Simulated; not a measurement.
**ScAu4 under changes of volume**

One of the cells (17.762 Å³/atom); the others are scaled copies at fixed shape and fractional positions:

```xyz
5
Lattice="-3.3047 3.3047 2.0330 3.3047 -3.3047 2.0330 3.3047 3.3047 -2.0330" Properties=species:S:1:pos:R:3 pbc="T T T"
Au    1.9642    0.6765    2.0330
Au    1.3405    2.6282    0.0000
Au   -0.6765    1.9642    2.0330
Au    3.9812    1.3405    0.0000
Sc    0.0000    0.0000    0.0000
```

The cell comes from a database or a generator and needn't be the stable form of this composition.

| Item | Value |
| --- | --- |
| Program | unnamed code |
| Functional | PBE |
| Potentials or basis | built-in PAW |
| Cutoff | 420 eV (not typed: the program's choice for these potentials) |
| k mesh | 8 × 8 × 8 |
| Occupations | fermi-dirac, width 0.05 eV |
| Spin | no spin polarisation |

```tsv
volume (Å³/atom)	energy over the lowest point (meV/atom)	pressure (GPa)	largest force (eV/Å)
16.697	?	?	?
17.052	29.29	9.4	0.026
17.407	12.49	5.9	0.014
17.762	3.02	2.8	0.009
18.118	0.00	0.0	0.019
18.473	2.68	-2.4	0.032
18.828	10.37	-4.5	0.046
```

Task: What does the run at 16.697 Å³/atom give?

Result: Energy over the lowest point 54.39 meV/atom; pressure 13.4 GPa; largest force 0.039 eV/Å.

Worked out: A Birch-Murnaghan fit of order 3 (a polynomial in V^(-2/3)) to the other rows has its minimum at 18.12 Å³/atom with B0 = V·E''(V) = 131 GPa and B' = 5.5 at fixed shape and positions, which overstates the stiffness. It gives 54.40 meV/atom at 16.697 Å³/atom, against the run's 54.39, and -dE/dV = 13.4 GPa, against 13.4.

Energies are extrapolated to zero smearing.

Cost: 7 timed runs behind this (PBE single point; inputs of 5 atoms) took 7.3 to 8 s of wall time each (median 7.5 s), on 2 threads of Arm Neoverse V1. Launch command: `dft run input.yaml --threads 2 --pin off --max-ram 5120MiB --backend cpu --events-out ev --progress --plain --runs-dir out`. The hosts were shared, and the program was a development build.
